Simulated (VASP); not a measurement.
Write the native input for VASP 6.6.1 that does the following.

- Task: band structure
- Functional: PBE
- Dispersion: D3(BJ)
- Potentials or basis: VASP PAW PBE potentials, release 64 (S, Ga_d)
- Cutoff: 520 eV
- k mesh: 6 × 6 × 1
- Occupations: gaussian, width 0.03 eV
- Spin: no spin polarisation
- Dipole correction: yes
- Further INCAR settings: ALGO = Fast; EDIFF = 1e-07; NBANDS = 48

The structure of GaS lies in POSCAR:

```
GaS                                     
1.0
    3.5877716479     -0.0000000000      0.0000000000
   -1.7938858239      3.1071013875      0.0000000000
    0.0000000000      0.0000000000     30.4000000000
  S               Ga            
     4     4
Direct
     0.3333333300000021    0.6666666699999979    0.2962212404455522
     0.3333333300000021    0.6666666699999979    0.4487662662083994
     0.6666666699999979    0.3333333300000021    0.5512337337916006
     0.6666666699999979    0.3333333300000021    0.7037787595544407
     0.6666666699999979    0.3333333300000021    0.3322481120036022
     0.6666666699999979    0.3333333300000021    0.4128696539029565
     0.3333333300000021    0.6666666699999979    0.5871303460970435
     0.3333333300000021    0.6666666699999979    0.6677518879963978
```

One way to write it, as run:

INCAR

```
PREC     = Accurate       # precision mode
ENCUT    = 520            # plane-wave cutoff, eV
EDIFF    = 1E-7           # SCF threshold, eV
ISMEAR   = 0              # smearing method
SIGMA    = 0.03           # smearing width, eV
LREAL    = F              # projectors in reciprocal space
LASPH    = T              # aspherical terms in the spheres
NELM     = 80             # most SCF steps
ALGO     = Fast           # electronic algorithm
ISIF     = 2              # what is computed and relaxed
LWAVE    = F              # write WAVECAR
LCHARG   = F              # write CHGCAR
LDIPOL   = T            
IDIPOL   = 3            
DIPOL    = 0.5 0.5 0.500
GGA      = PE             # functional
IVDW     = 12             # dispersion correction
NBANDS   = 48             # bands
LVHAR    = T            
LVACPOTAV= T            
KPAR     = 4
```

KPOINTS

```
Automatic mesh
0
Gamma
  6 6 1
```

KPOINTS_OPT

```
explicit points
3
Reciprocal
 0.0000000000  0.0000000000  0.0000000000 1
 0.5000000000  0.0000000000  0.0000000000 1
 0.3333333300  0.3333333300  0.0000000000 1
```

Potentials or basis: VASP PAW PBE potentials, release 64 (S, Ga_d).

Launch:

```sh
$ cat potpaw_PBE.64/S/POTCAR potpaw_PBE.64/Ga_d/POTCAR > POTCAR
$ mpirun -np 4 vasp_std > vasp.out
```

It gave:

| Item | Value |
| --- | --- |
| Largest force | 0.005 eV/Å |
| Band gap on the k mesh | 2.14 eV, indirect (least direct gap 2.24 eV) |
| Band gap along the path | 2.14 eV, indirect (least direct gap 2.24 eV) |
| Dispersion energy per atom | -0.241 eV |
| Ionisation potential of the upper face | 5.97 eV |

Wall time 110 s on 4 MPI ranks on Intel(R) Xeon(R) Platinum 8375C CPU @ 2.90GHz (Ice Lake), on a shared host, peak memory 0.58 GiB a rank.
